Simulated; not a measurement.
# Gd2InGe2

**What was measured.** A measured cell of tetragonal Gd2InGe2 (space group P4/mbm) at 120 K, from the Crystallography Open Database (2005, doi:10.1021/cm051618g), has a, c = 7.339, 4.230 Å and 22.78 Å³/atom.

Method: PBE, scalar-relativistic; collinear spin; PAW, 420 eV, Γ-centred 4×4×6 mesh, 0.05 eV Gaussian smearing. The datasets are the program's generated set soft_2.

```yaml
crystal:
  lattice:
    - [7.50591, 0.00000, 0.00000]
    - [0.00000, 7.50591, 0.00000]
    - [0.00000, 0.00000, 4.23084]
  atoms:
    - { symbol: Gd, position: [0.17863, 0.67863, 0.50000] }
    - { symbol: Gd, position: [0.32137, 0.17863, 0.50000] }
    - { symbol: Gd, position: [0.82137, 0.32137, 0.50000] }
    - { symbol: Gd, position: [0.67863, 0.82137, 0.50000] }
    - { symbol: In, position: [0.00000, 0.00000, 0.00000] }
    - { symbol: In, position: [0.50000, 0.50000, 0.00000] }
    - { symbol: Ge, position: [0.38042, 0.88042, 0.00000] }
    - { symbol: Ge, position: [0.11958, 0.38042, 0.00000] }
    - { symbol: Ge, position: [0.61958, 0.11958, 0.00000] }
    - { symbol: Ge, position: [0.88042, 0.61958, 0.00000] }
```

The chain of runs began from a measured cell (COD), expanded in volume.

Magnetic state: ferromagnetic, site spin moments Gd 6.95 μB.

The cell above was scaled in volume, and shape and atoms were relaxed at each volume within its symmetry. Energies are counted from the cell above.

Cell and atoms are those of this level's equilibrium.

```json
{"V (Å³/atom)": "22.525", "ΔE (meV/atom)": "14.79", "P from the stress (GPa)": "3.77"}
{"V (Å³/atom)": "22.883", "ΔE (meV/atom)": "7.70", "P from the stress (GPa)": "2.60"}
{"V (Å³/atom)": "23.359", "ΔE (meV/atom)": "1.97", "P from the stress (GPa)": "1.28"}
{"V (Å³/atom)": "23.836", "ΔE (meV/atom)": "0.00", "P from the stress (GPa)": "0.00"}
{"V (Å³/atom)": "24.313", "ΔE (meV/atom)": "1.71", "P from the stress (GPa)": "-1.18"}
{"V (Å³/atom)": "24.789", "ΔE (meV/atom)": "6.92", "P from the stress (GPa)": "-2.26"}
{"V (Å³/atom)": "25.505", "ΔE (meV/atom)": "20.12", "P from the stress (GPa)": "-3.58"}
{"V (Å³/atom)": "26.220", "ΔE (meV/atom)": "38.62", "P from the stress (GPa)": "-4.74"}
```

Question: Do the energies and the pressures agree? Compare −ΔE/ΔV between neighbouring points (1 meV/Å³ = 0.1602 GPa) with the mean of their pressures.

Answer: 
```
interval (Å³/atom)  −ΔE/ΔV (GPa)  mean P (GPa)
    22.53 to 22.88           3.2           3.2
    22.88 to 23.36           1.9           1.9
    23.36 to 23.84           0.7           0.6
    23.84 to 24.31          -0.6          -0.6
    24.31 to 24.79          -1.7          -1.7
    24.79 to 25.50          -3.0          -2.9
    25.50 to 26.22          -4.1          -4.2
```
They differ by 0.04 GPa at most.

Question: What do the two routes give for V0, B0 and B0′?

Answer: A third-order Birch–Murnaghan fit of the energies: V0 = 23.83 Å³/atom, B0 = 61 GPa, B0′ = 4.1. A polynomial of P in ln V, with B = −dP/d ln V at P = 0: V0 = 23.83 Å³/atom, B0 = 61 GPa, B0′ = 3.6. B0′ isn't converged to its last digit.

B0·V0 = 60.6 GPa × 23.83 Å³ = 9.02 eV/atom sets the scale: near the minimum ΔE ≈ ½ B0 V0 x², with x = V/V0 − 1, and a pressure of 0.6 GPa squeezes the volume by about 1 %. At the ends of the curve: x = −5.5 % predicts 13.5 meV/atom and the run gives 14.8; x = +10.0 % predicts 45.4 meV/atom and the run gives 38.6. Compression costs more and expansion less than the parabola says, since the crystal stiffens as it shrinks; B0′ measures that.

**Against experiment.** PBE gives 7.506, 4.231 Å and 23.84 Å³/atom, +4.6 % in volume (+1.5 % in length) from the database's cell. The axes miss by +2.3 %, +0.0 %. PBE usually overestimates volumes by a few per cent.

Without a U the 4f levels of Gd lie too near the Fermi level, so their share of the states there, and what hangs on it, is overstated. For elements this heavy, spin–orbit coupling would shift levels and gaps; it isn't included here. The run wasn't fully tested for a lower electronic state. Site moments are of spin, integrated over atomic spheres. The run is a metal.

The volume error lies almost entirely in the basal plane: a is 2.3 % too long, while c matches the measured value. A uniform underbinding would have stretched both axes, so the good c doesn't show that the bonding as a whole is well described. The plane holds the Ge–Ge dumbbells and the softer In–Ge contacts, and the latter probably take up much of the excess. The curve is shallow enough for a small energy error to matter: at 22.883 Å³/atom, close to the measured volume, the cost is only 7.70 meV/atom.

The Gd moment of 6.95 μB fits a half-filled 4f shell, as expected for trivalent Gd. Such a compact shell contributes little to cohesion, so the moderate stiffness of 61 GPa comes mainly from the Gd 5d and 6s, In 5p and Ge 4p electrons. With only ferromagnetic order computed, the results don't identify the magnetic ground state, nor does the bulk modulus tell which axis is more compressible.

Cost: 8 of the runs behind this (inputs of 10 atoms) took 90 s to 2.5 min of wall time each (median 1.9 min), on 4 threads of AMD EPYC 7R43 (Zen 3). Launch command: `dft run input.yaml --threads 4 --pin off --max-ram 8192MiB --backend cpu --events-out ev --progress --plain --runs-dir out`. The hosts were shared, and the program was a development build.
